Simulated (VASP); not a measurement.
# Ce: 2 changes to a working input (self-consistent run)

Ce, I4/mmm (no. 139), 1 atom in the cell. PBE; PAW potentials Ce (PBE set).

This input works:

INCAR:
```
SYSTEM = Ce
ALGO = Normal
EDIFF = 1E-6
ENCUT = 360
GGA = PE
GGA_COMPAT = .False.
ISIF = 2
ISMEAR = 0
ISPIN = 2
KPAR = 4
LASPH = .True.
LCHARG = .False.
LMAXMIX = 6
LORBIT = 11
LREAL = .False.
LWAVE = .False.
MAGMOM = 1
NBANDS = 17
NELM = 200
PREC = Accurate
SIGMA = 0.07
```

KPOINTS:
```
Automatic mesh
0
Gamma
  13 13 13
  0 0 0
```

POSCAR:
```
Ce
1.0
   -1.9432985503      1.9432985503      1.9238655648
    1.9432985503     -1.9432985503      1.9238655648
    1.9432985503      1.9432985503     -1.9238655648
Ce
1
Direct
    0.0000000000      0.0000000000      0.0000000000
```

Commands:
```
cat potpaw_PBE.64/Ce/POTCAR > POTCAR
mpirun -np 4 vasp_std > vasp.out
```

Change A:

```
- ISMEAR = 0
- SIGMA = 0.07
+ ISMEAR = 1
+ SIGMA = 2.0
```

Change B:

```
+ IMIX = 1
+ AMIX = 1.5
+ BMIX = 0.0001
```

How does each of the changed runs end?

## Answer

- A: The run ends normally, but its results are wrong: stress off by up to 6.29 GPa. Smearing far too wide.
- B: VASP stops with «internal error in RAD_INT: RHOPS /= RHOAE». Mixing far too strong.

The working inputs serve as the yardstick here. Their own meshes and cutoffs needn't be converged.

Run times: 4 timed runs behind this (1 unconverged or failed) lasted 26 s to 1.8 h of wall time each, on 4 MPI ranks of Intel Xeon 6975P-C (Granite Rapids). Among them: PBE single point (2 runs), 26 s each; PBE relaxation, 1.8 h. This isn't a like-for-like benchmark. The hosts were shared, so the times are rough.
